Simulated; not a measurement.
# Te2W: the cost of one run

Method: DFT PBEsol+D3(BJ), scalar-relativistic, plane waves, PAW.

### Step 1. The structure to begin with

Symmetry: P-6m2, No. 187, hexagonal system. Conventional cell: a = 3.436 Å, b = 3.436 Å, c = 20.829 Å, α = 90.00°, β = 90.00°, γ = 120.00°. Around Te (site symmetry 3m) lie 3 W at 2.70 Å. W (site symmetry 3m) has 6 Te at 2.70 Å as nearest neighbours. Around W (site symmetry -6m2) lie 6 Te at 2.70 Å.

As a file:

```
CELL_PARAMETERS angstrom
3.43645 0.00000 0.00000
-1.71823 2.97605 0.00000
0.00000 0.00000 20.82896
ATOMIC_POSITIONS crystal
Te 0.00000 0.00000 0.08765
Te 0.33333 0.66667 0.59130
Te 0.33333 0.66667 0.23334
Te 0.33333 0.66667 0.76666
Te 0.33333 0.66667 0.40870
Te 0.00000 0.00000 0.91235
W 0.00000 0.00000 0.67890
W 0.00000 0.00000 0.32110
W 0.33333 0.66667 0.00000
```

It goes back to an entry of the Materials Project, which need not be the stable form.

It is the result of an earlier relaxation at this level (volume 23.67 Å³/atom; gap on the mesh: 0.73 eV).

### Step 2. The scan

The energy is mapped over a normal mode and a strain (zone-centre modes of the cell shown) (x along [1 0 0], y along [1 2 0], z along [0 0 1] of the conventional cell).

- amplitude of mode 4 (11 cm⁻¹), largest displacement in the unstrained cell: 9 values from −0.648 to 0.648 Å
- equal normal strain along x, y and z: 7 values from −2.50 to 2.50 %

Nothing else is relaxed (the pattern is fixed in fractional coordinates). Energies count from the relaxed high-symmetry cell. Points are written as (first, second).

The modes come from a phonon run on the reference cell, made beforehand.

The patterns, per unit of each coordinate (Å):

```
atom      x1     y1     z1
 Te1  -0.047  0.000  0.000
 Te2   1.000  0.000  0.000
 Te3  -0.923  0.000  0.000
 Te4   0.923  0.000  0.000
 Te5  -1.000  0.000  0.000
 Te6   0.047  0.000  0.000
  W7   0.960  0.000  0.000
  W8  -0.960  0.000  0.000
  W9   0.000  0.000  0.000
```

### Step 3. The run at (0.000 Å, −2.50 %)

input.yaml reads:

```yaml
crystal:
  lattice:
    - [3.350539882, 0.0, 0.0]
    - [-1.675269941, 2.9016526542, 0.0]
    - [0.0, 0.0, 20.3082345338]
  atoms:
    - { symbol: Te, position: [0.0, 0.0, 0.0876504776] }
    - { symbol: Te, position: [0.3333333333, 0.6666666667, 0.5912952366] }
    - { symbol: Te, position: [0.3333333333, 0.6666666667, 0.2333434633] }
    - { symbol: Te, position: [0.3333333333, 0.6666666667, 0.7666565367] }
    - { symbol: Te, position: [0.3333333333, 0.6666666667, 0.4087047634] }
    - { symbol: Te, position: [0.0, 0.0, 0.9123495224] }
    - { symbol: W, position: [0.0, 0.0, 0.6788963187] }
    - { symbol: W, position: [0.0, 0.0, 0.3211036813] }
    - { symbol: W, position: [0.3333333333, 0.6666666667, 0.0] }
basis:
  ecutwfc: 420
kpoints:
  mp_grid: { grid: [9, 9, 2] }
hamiltonian:
  xc: pbesol
  pseudopotentials: { kind: paw, paw: { folder: soft_1 } }
  dispersion: d3bj
scf:
  occupations: { method: gaussian, width: 0.05 }
output:
  forces: true
  stress: true
  eigenvalues: true
```

Launch:

```
dft run input.yaml --threads 4 --pin off --max-ram 8192MiB --backend cpu --events-out ev --progress --plain --runs-dir out
```

**Question.** How long does this run take on 4 threads of Arm Neoverse V1, shared host, and how much memory does it need?

About 11 s, with a peak of 0.8 GiB.
